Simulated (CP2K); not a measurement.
**HgS under changes of volume**

One of the cells (21.736 Å³/atom); the others are scaled copies at fixed shape and fractional positions:

```
CELL_PARAMETERS angstrom
3.94674 0.00000 0.00000
1.97337 3.41798 0.00000
1.97337 1.13933 3.22250
ATOMIC_POSITIONS crystal
Hg 0.00000 0.00000 0.00000
S 0.50000 0.50000 0.50000
```

Measurements of this composition are mostly on another form, of space group No. 152.

```yaml
Program: CP2K 2026.2
Functional: LDA
Potentials_or_basis: GTH_POTENTIALS Hg GTH-PADE-q12, S GTH-PADE-q6; TZVP-MOLOPT-PBE-GTH basis
Density_cutoff: 6123 eV
k_mesh: 8 × 8 × 8
Occupations: fermi-dirac, width 0.01 eV
Spin: no spin polarisation
```

| volume (Å³/atom) | energy over the lowest point (meV/atom) | pressure (GPa) |
| --- | --- | --- |
| 20.431 | 0.00 | -2.8 |
| 20.866 | 9.79 | -4.4 |
| 21.301 | 23.50 | -5.7 |
| 21.736 | 40.61 | -6.9 |
| 22.170 | 60.70 | -7.9 |
| 22.605 | 83.38 | -8.8 |
| 23.040 | ? | ? |

What does the run at 23.040 Å³/atom give?

Energy over the lowest point 108.29 meV/atom; pressure -9.5 GPa.

Worked out: A Birch-Murnaghan fit of order 3 (a polynomial in V^(-2/3)) to the other rows has no minimum within the range. It gives 108.33 meV/atom at 23.040 Å³/atom, against the run's 108.29, and -dE/dV = -9.6 GPa, against -9.5.

Energies are extrapolated to zero smearing.

Caveats: the basis of atomic orbitals isn't converged, which shifts pressures, moduli and gaps.

Time and hardware: 7 timed runs behind this (LDA single point; inputs of 2 atoms) needed 19 to 25 s of wall time each (median 24 s), on 2 threads of Arm Neoverse V1. Launch command: `OMP_NUM_THREADS=2 cp2k.psmp -i hgs_eos.inp -o hgs_eos.out`. The hosts were shared with other jobs, which can slow a run.
